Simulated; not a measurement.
# Tl2TeCl6: core levels, part 2 of 2

Aim: core-level binding energies of Tl2TeCl6 from total-energy differences with a core hole, after relaxing the positions. The cell is a COD entry. Planned: a relaxation, then the dielectric response, then core holes.

DFT, PBE, plane-wave PAW, default files, scalar-relativistic.

## 3. Dielectric tensor and Born charges

File input.yaml:

```yaml
crystal:
  lattice:
    - [0.0, 5.0535, 5.0535]
    - [5.0535, 0.0, 5.0535]
    - [5.0535, 5.0535, 0.0]
  atoms:
    - { symbol: Tl, position: [0.25, 0.25, 0.25] }
    - { symbol: Tl, position: [0.75, 0.75, 0.75] }
    - { symbol: Te, position: [0.0, 0.0, 0.0] }
    - { symbol: Cl, position: [0.7476690482, 0.2523309518, 0.2523309518] }
    - { symbol: Cl, position: [0.2523309518, 0.7476690482, 0.2523309518] }
    - { symbol: Cl, position: [0.2523309518, 0.7476690482, 0.7476690482] }
    - { symbol: Cl, position: [0.7476690482, 0.2523309518, 0.7476690482] }
    - { symbol: Cl, position: [0.2523309518, 0.2523309518, 0.7476690482] }
    - { symbol: Cl, position: [0.7476690482, 0.7476690482, 0.2523309518] }
kpoints:
  mp_grid: { grid: [5, 5, 5] }
scf:
  occupations: { method: fixed }
hamiltonian:
  xc: pbe
  pseudopotentials: { kind: paw }
output:
  forces: true
dielectric:
  field_mesh: kpoints
```

Command:

```bash
> dft run input.yaml --threads 1 --pin off --max-ram 2560MiB --backend cpu --events-out ev --progress --plain --runs-dir out
```

Output:

```text
Warning: RAYON_NUM_THREADS=1 ignored (pool sized by the plan → 1); use --threads N
[... 10 set-up lines as earlier in the session ...]
Crystal: 9 atoms, lattice volume = 258.111 Å³
Basis set: ecut = 420 eV, 5029 PW (Γ), exchange–correlation on 96×96×96 points (8 copies of the dense FFT grid, shifted against one another)
Bands: 51, of which v1, the nominal top of the filled ones, is band 42 counted from 1 (41 counted from 0)
[... 1 set-up line as earlier in the session ...]
k-points: 18 of 125 (irreducible under 8 space group operations, time reversal used)
[... 10 set-up lines as earlier in the session ...]
SCF iter   1: F=—  HF=-36352.585619 eV  |F-HF|=—  |Δ(HF+E_count)|=         —  Δρ=6.04e-4  dr2=5.43e-4  ethr=1.77e-3  ⟨swp⟩=4.2  Hψ=3431  notcnv=0  defer=110
preconditioner: auto → Resta (q_TF=auto, 2.263 Å⁻¹)  ε∞=4.4  [insulator: Δε(μ)=2.482 eV  Ē_g=10.717 eV  n_scr=58 (ndim 8)  ℏωp=19.9 eV  f_vac=0.023  ε∞_Penn≈4.4]
SCF iter   2: F=—  HF=-36352.583242 eV  |F-HF|=—  |Δ(HF+E_count)|=   2.38e-3  Δρ=2.99e-4  dr2=1.23e-4  ethr=6.47e-7  ⟨swp⟩=3.0  Hψ=2262  notcnv=0  defer=124
SCF iter   3: F=—  HF=-36352.583374 eV  |F-HF|=—  |Δ(HF+E_count)|=   1.31e-4  Δρ=1.43e-4  dr2=3.64e-5  ethr=1.47e-7  ⟨swp⟩=2.0  Hψ=1589  notcnv=0  defer=112
SCF iter   4: F=—  HF=-36352.583438 eV  |F-HF|=—  |Δ(HF+E_count)|=   6.44e-5  Δρ=2.50e-5  dr2=1.73e-6  ethr=4.33e-8  ⟨swp⟩=2.0  Hψ=1512  notcnv=0  defer=104
SCF iter   5: F=—  HF=-36352.583304 eV  |F-HF|=—  |Δ(HF+E_count)|=   1.34e-4  Δρ=8.42e-6  dr2=2.34e-7  ethr=2.06e-9  ⟨swp⟩=2.0  Hψ=1599  notcnv=0  defer=77
SCF iter   6: F=—  HF=-36352.583304 eV  |F-HF|=—  |Δ(HF+E_count)|=   1.71e-7  Δρ=1.75e-6  dr2=1.82e-8  ethr=2.79e-10  ⟨swp⟩=2.0  Hψ=1602  notcnv=0  defer=78
SCF iter   7: F=—  HF=-36352.583304 eV  |F-HF|=—  |Δ(HF+E_count)|=   3.32e-9  Δρ=5.72e-7  dr2=1.68e-9  ethr=2.17e-11  ⟨swp⟩=2.0  Hψ=1200  notcnv=0  defer=78
SCF iter   8: F=—  HF=-36352.583304 eV  |F-HF|=—  |Δ(HF+E_count)|=   1.05e-9  Δρ=1.68e-7  dr2=1.84e-10  ethr=2.00e-12  ⟨swp⟩=2.0  Hψ=1269  notcnv=0  defer=79
SCF iter   9: F=-36352.583304 eV  HF=-36352.583304 eV  |F-HF|=2.91e-11  |Δ(HF+E_count)|=  1.09e-10  Δρ=5.53e-8  dr2=9.16e-12  ethr=1.00e-12  ⟨swp⟩=11.7  Hψ=4803  notcnv=0
SCF 1 converged in 9 iterations: F = -36352.583304 eV  dr2 = 9.16e-12
NSCF: frozen V_eff on 5 k-points
DFPT response loops at Γ: preconditioner auto → Resta (q_TF=auto, 2.263 Å⁻¹)  ε∞=4.9 (no band partly filled); β = 1.00, the filter's whole step (`scf.mixing.beta` (0.50) is not read by the response loops at its default; to damp them type it under 1.00, their step now; it binds the ground state too); Broyden in place of MSR1
SCF converged after 9 iterations
Free energy (F): -36352.583304 eV
Harris-Foulkes:  -36352.583304 eV  (|F-HF|=2.91e-11)
Internal energy: -36352.583304 eV  (E = F + TS)
E sigma→0 (E₀):  -36352.583304 eV
Fermi energy:    3.821556 eV
--- Per-component energies (eV) ---
  E_band       = -537.005541
  E_kinetic    = 1806.104418
  E_local      = -5391.202228  (includes V_loc(G=0)·N_el)
  E_nonlocal   = 495.922970
  E_hartree    = 2282.512965
  E_xc         = -1228.117934
  E_vxc        = -1118.564556  (∫ρ·V_xc dr)
  E_paw        = -28938.562816  (= ΣΔE_a)
  E_vpaw       = -894.292525  (= ΣTr[D̂ρ^β])
  E_aug_tail   = 0.000451  (compensation charges beyond the density's cutoff)
  E_ewald      = -5379.241130
  E_smearing   = -0.000000  (= −TS)
  E_closure    = -0.000000  (closes the sum)
  Σ components = -36352.583304   (vs F -36352.583304, Δ=0.00e0)
--- Forces (eV/Å), atoms counted from 1 ---
  atom   1  Tl    -0.00000000     0.00000000    -0.00000000
  atom   2  Tl     0.00000000     0.00000000     0.00000000
  atom   3  Te    -0.00000000     0.00000000     0.00000000
  atom   4  Cl    -0.00114363    -0.00000000    -0.00000000
  atom   5  Cl     0.00000000    -0.00114363     0.00000000
  atom   6  Cl     0.00114363     0.00000000     0.00000000
  atom   7  Cl    -0.00000000     0.00114363    -0.00000000
  atom   8  Cl    -0.00000000    -0.00000000    -0.00114363
  atom   9  Cl    -0.00000000     0.00000000     0.00114363
  max |Σ_I F_I| component: 6.51e-18 eV/Å
--- Band table (eV; the first three rows and the last of 18) ---
  k-point 0: bands = ["-34.0874", "-34.0874", "-34.0874", "-34.0824", "-34.0824", "-11.4032", "-10.1529", "-10.1529", "-10.1529", "-9.7831", "-9.7831", "-6.6516", "-5.9349", "-5.9349", "-5.9326", "-5.9326", "-5.9326", "-5.9236", "-5.9236", "-5.9194", "-5.9194", "-5.9194", "-0.9473", "-0.9473", "-0.9473", "0.1536", "0.2475", "0.6778", "0.6778", "0.6778", "2.0785", "2.0785", "2.2577", "2.2577", "2.2577", "2.2804", "2.2804", "2.2804", "2.6187", "2.9812", "2.9812", "2.9812", "6.6982", "6.6982", "6.6982", "9.4105", "9.4105", "9.4105", "9.7134", "9.7134", "9.7134"]
  k-point 1: bands = ["-34.0874", "-34.0874", "-34.0874", "-34.0824", "-34.0824", "-11.3677", "-10.2194", "-10.1292", "-10.1292", "-9.8103", "-9.8103", "-6.5803", "-5.9373", "-5.9373", "-5.9348", "-5.9326", "-5.9326", "-5.9273", "-5.9273", "-5.9243", "-5.9222", "-5.9222", "-1.0700", "-0.8309", "-0.8309", "-0.1818", "0.0467", "0.7929", "0.7929", "1.3412", "1.8499", "1.8499", "2.1325", "2.1325", "2.1679", "2.3395", "2.3546", "2.3546", "2.8712", "2.8712", "2.9070", "3.1076", "6.5559", "6.9434", "6.9434", "8.7519", "8.8833", "9.2572", "9.2572", "9.3800", "9.3800"]
  k-point 2: bands = ["-34.0874", "-34.0874", "-34.0874", "-34.0824", "-34.0824", "-11.3019", "-10.3332", "-10.0791", "-10.0791", "-9.8661", "-9.8661", "-6.4645", "-5.9411", "-5.9411", "-5.9375", "-5.9369", "-5.9369", "-5.9332", "-5.9298", "-5.9298", "-5.9259", "-5.9259", "-1.2274", "-0.6037", "-0.6037", "-0.4480", "-0.2228", "1.0402", "1.0402", "1.5331", "1.5331", "1.7836", "1.7836", "2.0905", "2.4153", "2.4976", "2.5006", "2.5006", "2.6921", "2.6921", "2.7249", "3.5584", "6.3086", "7.3214", "7.3214", "7.8308", "7.9299", "9.0354", "9.0354", "9.0575", "9.0575"]
  k-point 17: bands = ["-34.0874", "-34.0874", "-34.0874", "-34.0824", "-34.0824", "-11.2635", "-10.2620", "-10.1647", "-10.1255", "-9.9192", "-9.8286", "-6.3897", "-5.9464", "-5.9428", "-5.9423", "-5.9409", "-5.9383", "-5.9357", "-5.9353", "-5.9279", "-5.9269", "-5.9258", "-0.9518", "-0.7992", "-0.6549", "-0.5319", "-0.3990", "1.2043", "1.3803", "1.4153", "1.7030", "1.8972", "1.9097", "2.1712", "2.1937", "2.2351", "2.3590", "2.4615", "2.5380", "2.6264", "2.7807", "3.7895", "6.8962", "7.1447", "7.3334", "7.7383", "8.0755", "8.2586", "8.6519", "8.7237", "8.7725"]
--- Dielectric response (ions clamped): 1 representative field direction + reference, on 18 of 125 k-points (Σ response iterations 11) ---
  k mesh reduced under 8 symmetry operations, with k and −k counted as one. Each operation leaves every solved perturbation unchanged. A smaller set is not considered because the run solves the response to a homogeneous field
  ε∞ (high-frequency dielectric tensor):
        4.305586    -0.000000     0.000000
        0.000000     4.305586     0.000000
        0.000000    -0.000000     4.305586
  Born effective charges Z* (e; rows j = field, columns β = displacement):
    site 0:
         1.82653   -0.00000   -0.00000
        -0.00000    1.82653   -0.00000
        -0.00000    0.00000    1.82653
    site 1:
         1.82653   -0.00000   -0.00000
        -0.00000    1.82653   -0.00000
        -0.00000    0.00000    1.82653
    site 2:
         4.45686   -0.00000   -0.00000
        -0.00000    4.45686   -0.00000
        -0.00000    0.00000    4.45686
    site 3:
        -2.36012   -0.00000   -0.00000
         0.00000   -0.84742   -0.00000
        -0.00000    0.00000   -0.84742
    site 4:
        -0.84742    0.00000   -0.00000
         0.00000   -2.36012   -0.00000
        -0.00000   -0.00000   -0.84742
    site 5:
        -2.36012    0.00000   -0.00000
         0.00000   -0.84742   -0.00000
         0.00000    0.00000   -0.84742
    site 6:
        -0.84742   -0.00000   -0.00000
        -0.00000   -2.36012   -0.00000
        -0.00000   -0.00000   -0.84742
    site 7:
        -0.84742   -0.00000    0.00000
        -0.00000   -0.84742   -0.00000
         0.00000    0.00000   -2.36012
    site 8:
        -0.84742   -0.00000   -0.00000
        -0.00000   -0.84742    0.00000
        -0.00000    0.00000   -2.36012
  Z* charge neutrality: 3.658e-5 e pre-enforcement
  k-mesh period / interband length: 35.7 Å / 1.70 Å = 21.00 at k = (0.0000, 0.0000, 0.4000), direct gap 2.750 eV — 14 or more, which is no proof of convergence
```

Run time: 2.3 min. Hardware: 1 thread of AMD EPYC 7R43 (Zen 3), shared host; peak memory 1.3 GiB.

Principal values of ε∞: 4.31, 4.31, 4.31; mean 4.31.

```csv
element,atoms,principal values of Z* (e),mean
Tl,"1, 2","+1.83, +1.83, +1.83",+1.83
Te,3,"+4.46, +4.46, +4.46",+4.46
Cl,"4, 5, 6, 7, …","-2.36, -0.85, -0.85",-1.35
```

## 4. Core-level binding energies

Changes to input.yaml since step 3:

```diff
@@ -16,3 +16,3 @@
 kpoints:
-  mp_grid: { grid: [5, 5, 5] }
+  mp_grid: { grid: [3, 3, 3] }
 scf:
@@ -24,3 +24,8 @@
   forces: true
-dielectric:
-  field_mesh: kpoints
+  efg:
+    quadrupole_moments_barn: { Cl: -0.08112 }
+    contact_densities: true
+  core_levels:
+    shells: { Tl: "4f", Cl: "2p", Te: "3d" }
+    counted_from: valence_top
+    eps_inf: [4.306, 4.306, 4.306]
```

Command:

```bash
> dft run input.yaml --threads 1 --pin off --max-ram 2560MiB --backend cpu --events-out ev --progress --plain --runs-dir out
```

Output:

```text
Warning: RAYON_NUM_THREADS=1 ignored (pool sized by the plan → 1); use --threads N
Te, Tl: output.efg is read without spin–orbit coupling, which moves field gradients at and beside such atoms by some per cent and up to a factor of two; PAW files take it under magnetization.noncollinear and magnetization.spin_orbit
[... 10 set-up lines as earlier in the session ...]
Crystal: 9 atoms, lattice volume = 258.111 Å³
Basis set: ecut = 420 eV, 5029 PW (Γ), exchange–correlation on 96×96×96 points (8 copies of the dense FFT grid, shifted against one another)
Bands: 51, of which v1, the nominal top of the filled ones, is band 42 counted from 1 (41 counted from 0)
[... 2 set-up lines as earlier in the session ...]
k-points: 4 of 27
[... 10 set-up lines as earlier in the session ...]
SCF iter   1: F=—  HF=-36352.584595 eV  |F-HF|=—  |Δ(HF+E_count)|=         —  Δρ=5.98e-4  dr2=5.16e-4  ethr=1.77e-3  ⟨swp⟩=4.2  Hψ=760  notcnv=0  defer=24
preconditioner: auto → Resta (q_TF=auto, 2.263 Å⁻¹)  ε∞=4.4  [insulator: Δε(μ)=2.591 eV  Ē_g=10.719 eV  n_scr=58 (ndim 8)  ℏωp=19.9 eV  f_vac=0.023  ε∞_Penn≈4.4]
SCF iter   2: F=—  HF=-36352.582291 eV  |F-HF|=—  |Δ(HF+E_count)|=   2.30e-3  Δρ=3.01e-4  dr2=1.20e-4  ethr=6.15e-7  ⟨swp⟩=3.0  Hψ=515  notcnv=0  defer=27
SCF iter   3: F=—  HF=-36352.582435 eV  |F-HF|=—  |Δ(HF+E_count)|=   1.43e-4  Δρ=1.44e-4  dr2=3.54e-5  ethr=1.43e-7  ⟨swp⟩=2.0  Hψ=356  notcnv=0  defer=24
SCF iter   4: F=—  HF=-36352.582359 eV  |F-HF|=—  |Δ(HF+E_count)|=   7.59e-5  Δρ=2.53e-5  dr2=1.81e-6  ethr=4.22e-8  ⟨swp⟩=2.0  Hψ=339  notcnv=0  defer=22
SCF iter   5: F=—  HF=-36352.582360 eV  |F-HF|=—  |Δ(HF+E_count)|=   1.23e-6  Δρ=9.10e-6  dr2=2.83e-7  ethr=2.15e-9  ⟨swp⟩=2.0  Hψ=356  notcnv=0  defer=23
SCF iter   6: F=-36352.582360 eV  HF=-36352.582360 eV  |F-HF|=6.40e-9  |Δ(HF+E_count)|=   1.74e-7  Δρ=1.90e-6  dr2=2.48e-8  ethr=1.19e-10  ⟨swp⟩=12.5  Hψ=1128  notcnv=0
SCF 1 converged in 6 iterations: F = -36352.582360 eV  dr2 = 2.48e-8
── core hole 1/3: 4f of Tl 0 ──
── 4f of Tl 0: 113.757 eV over the cell without the hole, in 10 iterations ──
── core hole 2/3: 3d of Te 2 ──
── 3d of Te 2: 569.816 eV over the cell without the hole, in 10 iterations ──
── core hole 3/3: 2p of Cl 3 ──
── 2p of Cl 3: 192.422 eV over the cell without the hole, in 11 iterations ──
SCF converged after 6 iterations
Free energy (F): -36352.582360 eV
Harris-Foulkes:  -36352.582360 eV  (|F-HF|=6.40e-9)
Internal energy: -36352.582360 eV  (E = F + TS)
E sigma→0 (E₀):  -36352.582360 eV
Fermi energy:    3.782438 eV
--- Per-component energies (eV) ---
  E_band       = -537.018769
  E_kinetic    = 1806.109169
  E_local      = -5391.191722  (includes V_loc(G=0)·N_el)
  E_nonlocal   = 495.922798
  E_hartree    = 2282.502970
  E_xc         = -1228.114184
  E_vxc        = -1118.560506  (∫ρ·V_xc dr)
  E_paw        = -28938.570711  (= ΣΔE_a)
  E_vpaw       = -894.303567  (= ΣTr[D̂ρ^β])
  E_aug_tail   = 0.000451  (compensation charges beyond the density's cutoff)
  E_ewald      = -5379.241130
  E_smearing   = -0.000000  (= −TS)
  E_closure    = -0.000000  (closes the sum)
  Σ components = -36352.582360   (vs F -36352.582360, Δ=0.00e0)
--- Forces (eV/Å), atoms counted from 1 ---
  atom   1  Tl    -0.00000000    -0.00000000    -0.00000000
  atom   2  Tl    -0.00000000     0.00000000     0.00000000
  atom   3  Te    -0.00000000     0.00000000     0.00000000
  atom   4  Cl    -0.00343223    -0.00000000    -0.00000000
  atom   5  Cl     0.00000000    -0.00343223     0.00000000
  atom   6  Cl     0.00343223     0.00000000     0.00000000
  atom   7  Cl    -0.00000000     0.00343223     0.00000000
  atom   8  Cl    -0.00000000     0.00000000    -0.00343223
  atom   9  Cl     0.00000000     0.00000000     0.00343223
  max |Σ_I F_I| component: 1.06e-17 eV/Å
--- PAW observables at the nuclei: V_zz in 10²¹ V/m², potentials from the cell's mean, atoms counted from 1 ---
  atom   1  Tl V_zz =    -0.000000   η = 0.0000   by run symmetry: forbidden
            electrostatic potential = -17127.441496 V   contact ρ = 15284079.092680 e/Å³
  atom   2  Tl V_zz =    -0.000000   η = 0.0000   by run symmetry: forbidden
            electrostatic potential = -17127.441496 V   contact ρ = 15284079.092680 e/Å³
  atom   3  Te V_zz =    -0.000000   η = 0.0000   by run symmetry: forbidden
            electrostatic potential = -8641.174472 V   contact ρ = 1468914.983491 e/Å³
  atom   4  Cl V_zz =   +14.623887   η = 0.0000   by run symmetry: allowed   C_q = -28.6844 MHz
            electrostatic potential = -1775.278211 V   contact ρ = 24097.910510 e/Å³
  atom   5  Cl V_zz =   +14.623887   η = 0.0000   by run symmetry: allowed   C_q = -28.6844 MHz
            electrostatic potential = -1775.278211 V   contact ρ = 24097.910510 e/Å³
  atom   6  Cl V_zz =   +14.623887   η = 0.0000   by run symmetry: allowed   C_q = -28.6844 MHz
            electrostatic potential = -1775.278211 V   contact ρ = 24097.910510 e/Å³
  atom   7  Cl V_zz =   +14.623887   η = 0.0000   by run symmetry: allowed   C_q = -28.6844 MHz
            electrostatic potential = -1775.278211 V   contact ρ = 24097.910510 e/Å³
  atom   8  Cl V_zz =   +14.623887   η = 0.0000   by run symmetry: allowed   C_q = -28.6844 MHz
            electrostatic potential = -1775.278211 V   contact ρ = 24097.910510 e/Å³
  atom   9  Cl V_zz =   +14.623887   η = 0.0000   by run symmetry: allowed   C_q = -28.6844 MHz
            electrostatic potential = -1775.278211 V   contact ρ = 24097.910510 e/Å³
--- Band table (eV) ---
  k-point 0: bands = ["-34.0894", "-34.0894", "-34.0894", "-34.0843", "-34.0843", "-11.4034", "-10.1527", "-10.1527", "-10.1527", "-9.7829", "-9.7829", "-6.6524", "-5.9348", "-5.9348", "-5.9325", "-5.9325", "-5.9325", "-5.9235", "-5.9235", "-5.9193", "-5.9193", "-5.9193", "-0.9476", "-0.9476", "-0.9476", "0.1538", "0.2477", "0.6780", "0.6780", "0.6780", "2.0785", "2.0785", "2.2579", "2.2579", "2.2579", "2.2807", "2.2807", "2.2807", "2.6185", "2.9815", "2.9815", "2.9815", "6.6977", "6.6977", "6.6977", "9.4107", "9.4107", "9.4107", "9.7136", "9.7136", "9.7136"]
  k-point 1: bands = ["-34.0894", "-34.0894", "-34.0894", "-34.0843", "-34.0843", "-11.3215", "-10.3006", "-10.0951", "-10.0951", "-9.8482", "-9.8482", "-6.4973", "-5.9403", "-5.9403", "-5.9369", "-5.9337", "-5.9337", "-5.9308", "-5.9308", "-5.9304", "-5.9246", "-5.9246", "-1.1879", "-0.6733", "-0.6733", "-0.3947", "-0.1392", "0.9624", "0.9624", "1.6079", "1.6079", "1.8853", "1.9083", "1.9083", "2.3253", "2.4373", "2.4500", "2.4500", "2.7498", "2.7498", "2.7923", "3.4544", "6.3777", "7.2179", "7.2179", "8.0748", "8.1754", "9.0935", "9.0935", "9.1338", "9.1338"]
  k-point 2: bands = ["-34.0894", "-34.0894", "-34.0894", "-34.0844", "-34.0844", "-11.2967", "-10.1883", "-10.1571", "-10.1571", "-9.9634", "-9.7743", "-6.4429", "-5.9468", "-5.9414", "-5.9414", "-5.9376", "-5.9366", "-5.9366", "-5.9321", "-5.9272", "-5.9246", "-5.9193", "-0.8602", "-0.8108", "-0.8108", "-0.5723", "-0.1939", "1.2120", "1.2120", "1.2203", "1.9524", "1.9524", "1.9919", "2.0696", "2.1772", "2.3256", "2.3256", "2.4359", "2.4359", "2.4999", "2.9864", "3.6710", "6.9823", "6.9823", "7.1255", "7.7750", "8.4644", "8.6108", "8.6108", "9.0339", "9.0339"]
  k-point 3: bands = ["-34.0894", "-34.0894", "-34.0894", "-34.0844", "-34.0844", "-11.2629", "-10.2804", "-10.1695", "-10.0988", "-9.9086", "-9.8423", "-6.3907", "-5.9443", "-5.9437", "-5.9405", "-5.9399", "-5.9386", "-5.9368", "-5.9364", "-5.9283", "-5.9279", "-5.9250", "-0.9996", "-0.7970", "-0.5810", "-0.5105", "-0.4396", "1.2289", "1.3306", "1.3893", "1.7217", "1.9199", "1.9864", "2.0573", "2.1200", "2.2256", "2.5016", "2.5176", "2.5502", "2.5772", "2.7569", "3.7824", "6.8044", "7.2195", "7.3491", "7.7707", "8.0317", "8.3150", "8.4702", "8.6018", "9.0280"]
--- Core levels from the valence top (as output.core_levels.counted_from types it; a hole's nearest image at 7.1 Å) ---
  the holes have spin, beside a run without
  atom         alike  shell      binding/eV   shift/eV difference/eV images/eV   SCF
  Tl 0             2     4f         118.403     +0.000       113.757    +0.758    10
  Te 2             1     3d         574.587     +0.000       569.816    +0.758    10
  Cl 3             6     2p         196.879     +0.000       192.422    +0.758    11
  the dataset of Tl with a 4f hole: scattering error 0.005 eV; free atom: scalar-relativistic, large and small components
  the two lines of Tl's 4f: 4f5/2 +2.513 eV and 4f7/2 -1.885 eV off its levels, 3 : 4 in strength
  the dataset of Te with a 3d hole: scattering error 0.004 eV; free atom: scalar-relativistic, large and small components
  the two lines of Te's 3d: 3d3/2 +6.212 eV and 3d5/2 -4.142 eV off its levels, 2 : 3 in strength
  the dataset of Cl with a 2p hole: scattering error 0.000 eV (0.001 eV in the local channel); free atom: scalar-relativistic, large and small components
  the two lines of Cl's 2p: 2p1/2 +1.086 eV and 2p3/2 -0.543 eV off its levels, 1 : 2 in strength
  Tl 0 4f: small_cell
  Te 2 3d: small_cell
  Cl 3 2p: small_cell
  the highest filled level without a hole stands at 3.7824 eV, at the point (0.0000, 0.3333, -0.3333)
  Tl 0 4f: the alignment adds +0.1048 eV (standard deviation 0.1742 over 8 far atoms)
  Te 2 3d: the alignment adds +0.2303 eV (standard deviation 0.0000 over 2 far atoms)
  Cl 3 2p: the alignment adds -0.0839 eV (standard deviation 0.3932 over 3 far atoms)
  a level is its difference with the images' term at an eps_inf of 4.306, the alignment and the highest filled level
```

Run time: 67 s. Hardware: 1 thread of AMD EPYC 7R43 (Zen 3), shared host; peak memory 0.79 GiB.

The levels, counted from the valence-band top:

```
atom  shell  alike  binding, weighted centre (eV)  shift (eV)  image term (eV)                  lines (eV)
Tl 1     4f      2                         118.40       +0.00             0.76  4f5/2 120.92, 4f7/2 116.52
Te 3     3d      1                         574.59       +0.00             0.76  3d3/2 580.80, 3d5/2 570.45
Cl 4     2p      6                         196.88       +0.00             0.76  2p1/2 197.97, 2p3/2 196.34
```

Atoms are counted from 1 here and from 0 in the log's table.

Simulated Tl 4f line (Gaussians 0.7 eV wide):

binding energy (eV), intensity and a bar:
```
   114.02          0 
   114.52          0 
   114.99          0 
   115.50          0 
   116.00         22 #######
   116.50        100 ##############################
   116.97         31 #########
   117.48          1 
   117.98          0 
   118.48          0 
   118.95          0 
   119.46          0 
   119.96          0 
   120.46         23 #######
   120.93         75 ######################
   121.44         16 #####
   121.94          0 
   122.44          0 
   122.91          0 
   123.42          0
```

## 5. What came out

What follows sums up all 2 parts.

| quantity | value |
| --- | --- |
| ε∞, principal values | 4.31, 4.31, 4.31 |
| Tl 4f binding energy (weighted centre of the two lines) | 118.40 eV; offsets 4f5/2 +2.51 eV, 4f7/2 -1.88 eV |
| Te 3d binding energy (weighted centre of the two lines) | 574.59 eV; offsets 3d3/2 +6.21 eV, 3d5/2 -4.14 eV |
| Cl 2p binding energy (weighted centre of the two lines) | 196.88 eV; offsets 2p1/2 +1.09 eV, 2p3/2 -0.54 eV |
| state (step 2) | gap on the mesh 2.49 eV, largest force 0.001 eV/Å, pressure 1.3 GPa |
| V_zz by site, step 2 (10²¹ V/m²) | Tl 0.00, Te 0.00, Cl 14.62 |
| largest C_Q in size, step 2 | 28.7 MHz, ³⁵Cl at Cl |

What this shows: The electronic dielectric constant averages 4.3. The levels are counted from the valence top. Absolute values at this level can be off by an eV or more, and the 3d and 4f lines of heavy atoms by several eV. Multiplets and satellites aren't calculated. A hole's nearest image is 7.1 Å away in this 9-atom cell. The program doubts some values: the cell is too small to check the potential alignment (Tl, Te, Cl). Site Cl (1 Te at 2.55 Å) carries the largest gradient. At Tl, Te the site symmetry forces it to zero. The gap, too, lacks spin–orbit coupling.
